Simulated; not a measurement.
Runs of the program on CaGe2Pd2. The structure is tetragonal, space group I4/mmm (No. 139). Conventional cell: a = 4.309 Å, b = 4.309 Å, c = 10.112 Å, α = 90.00°, β = 90.00°, γ = 90.00°. Pd (site symmetry -4m2) is surrounded by 4 Ge at 2.50 Å. Ge (site symmetry 4mm) has 1 Ge at 2.50 Å and 4 Pd at 2.50 Å as nearest neighbours. Around Ca (site symmetry 4/mmm) lie 8 Ge at 3.29 Å and 8 Pd at 3.32 Å. The cell is a database's computed one.

```csv
level,cutoff (eV),gap on the mesh (eV),pressure (GPa),relaxed volume (Å³/atom)
RPBE,420,none,0.0,19.89
r2SCAN,500,none,0.0,(b)
BLYP,420,none,0.0,20.53
PBEsol,420,none,0.0,18.38
LDA,420,none,0.0,17.79
revPBE,420,none,0.0,19.73
PBE,420,none,0.0,(a)
```

Alike in all rows: task relaxation of cell and atoms; potentials or basis built-in PAW; no spin polarisation; cell relaxed; k mesh 9 × 9 × 9; smearing fermi-dirac 0.05 eV.

Q: Estimate the missing entries.

A: (a) 19.29; (b) 18.73.

Caveats: the plane-wave basis is chosen anew once the cell has moved, so the energies of steps on either side of that aren't comparable; the PAW data sets come from PBE, with cores solved anew for the run's functional, which leaves a small shift of forces and pressure (some runs).

A k mesh can miss the band edges, and the runs leave out spin-orbit coupling on Ge, Pd.

A gap of «none» marks a metal or a gap under the smearing width.

Wall-clock times with 5 atoms in the input: revPBE cell relaxation, 51 s; PBEsol cell relaxation, 53 s; PBE cell relaxation, 53 s; RPBE cell relaxation, 55 s; LDA cell relaxation, 62 s; BLYP cell relaxation, 67 s; r2SCAN cell relaxation, 82 s. They ran on 2 threads of Arm Neoverse V1. Each time covers all that its run computed. The hosts were shared, and the program was a development build.
